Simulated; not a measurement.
# VIr₃: levels along high-symmetry lines

```
V Ir
1.0
     3.81200    0.00000    0.00000
     0.00000    3.81200    0.00000
     0.00000    0.00000    3.81200
V Ir
1 3
Direct
  0.00000 0.00000 0.00000
  0.00000 0.50000 0.50000
  0.50000 0.00000 0.50000
  0.50000 0.50000 0.00000
```

Atoms are numbered in the order listed.

The geometry is COD entry 1523511, unchecked; take it as a test cell.

No spin–orbit coupling, which matters for the heavy atoms here.

Level of theory: DFT, PBE, all-electron LAPW, scalar-relativistic.

Settings: a Γ-centred 11×11×11 k mesh, Fermi–Dirac smearing of 0.05 eV, basis error target 1 meV/atom, spin-polarised from start moments V1 1.5 μB (the moments died away, and the run ended non-magnetic).

Points in fractions of the reciprocal vectors of this cell: Γ (0, 0, 0), X (0, 0.5, 0), M (0.5, 0.5, 0), R (0.5, 0.5, 0.5). The path joins them by straight lines in the order Γ–X–M–Γ–R–X–R–M; legs that retrace an earlier one aren't tabulated. Energies are in eV from the Fermi level.

Problem. List the levels at X between -8 and 6 eV.

Solution. -7.84, -6.61, -6.02, -5.64, -4.90, -4.53 (×2), -4.13, -3.76 (×2), -2.67, -2.26, -1.48 (×2), -1.41, -0.08 (×2), 0.17, 0.29, 1.08, 1.94, 2.30.

Problem. List the levels at Γ between -8 and 6 eV.

Solution. -7.44, -6.81 (×2), -6.50 (×3), -2.79 (×3), -0.37 (×2), 1.30, 1.80 (×2), 1.94 (×3), 2.26 (×3), 2.30 (×3).

Problem. List the levels at R between -8 and 6 eV.

Solution. -7.28 (×3), -6.90, -3.72 (×3), -2.90 (×3), -2.19 (×2), -0.38, -0.23 (×3), 1.33 (×3), 1.81 (×3), 1.85 (×2).

Problem. What is the band gap?

Solution. none: bands cross the Fermi level, a metal.

The run behind this (4 atoms in its input) took 2.9 min on one thread (processor not recorded). The program was a development build.
